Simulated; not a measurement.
# Ca3NbGa3Si2O14: do the settings matter for the field gradients?

Cell: a computed structure from the Materials Project (it need not be an observed phase), taken as it stands.

Space group P321 (No. 150); a = 8.2044, c = 5.0376 Å, γ = 120.00°.

```
site  Wyckoff  site symmetry       x       y       z
  Ca       3e            .2.  0.5739  0.0000  0.0000
  Nb       1a            32.  0.0000  0.0000  0.0000
  Ga       3f            .2.  0.2537  0.0000  0.5000
  Si       2d            3..  0.3333  0.6667  0.5434
 O10       2d            3..  0.3333  0.6667  0.2235
 O12       6g              1  0.1429  0.2259  0.2369
 O18       6g              1  0.4776  0.1555  0.3153
```

One atom of each set is listed.

Reference run. All values are calculated (DFT, PBE, plane waves and PAW, scalar-relativistic, 420 eV cutoff, Γ-centred 3×3×5 k-points, Fermi–Dirac smearing 0.02 eV), not measured.

Problem. The input is changed as follows: `scf.mixing.algorithm`: not typed → broyden; `scf.mixing.beta`: not typed → 0.3; `scf.mixing.ndim`: not typed → 4. What happens to V_zz (10²¹ V/m²) and η?

Solution. 

```
site  V_zz reference  η reference  V_zz changed  η changed
  Ca           -1.37         0.64         -1.37       0.64
  Nb           -4.74         0.00         -4.74       0.00
  Ga           -4.45         0.19         -4.45       0.19
  Si           -2.94         0.00         -2.94       0.00
 O10            3.96         0.00          3.96       0.00
 O12            5.83         0.24          5.83       0.24
 O18            6.24         0.70          6.24       0.70
```

All printed values agree. Mixing, solver and start steer the path to self-consistency, not the state that is reached here. SCF iterations: 8 and 9.

On the reference run: The largest force is 0.4 eV/Å, so the atoms aren't at the calculated equilibrium and relaxing them would move these values. Without spin–orbit coupling (the program notes it for Nb) the gradients can shift by some per cent, and by up to a factor of two, as the program warns.

Of two timed runs behind this (inputs of 23 atoms), the shorter took 66 s of wall time and the longer 70 s, on one thread of Arm Neoverse V1. Launch command: `dft run input.yaml --threads 1 --pin off --max-ram 2560MiB --backend cpu --events-out ev --progress --plain --runs-dir out`. The hosts were shared with other jobs. The program was a development build.
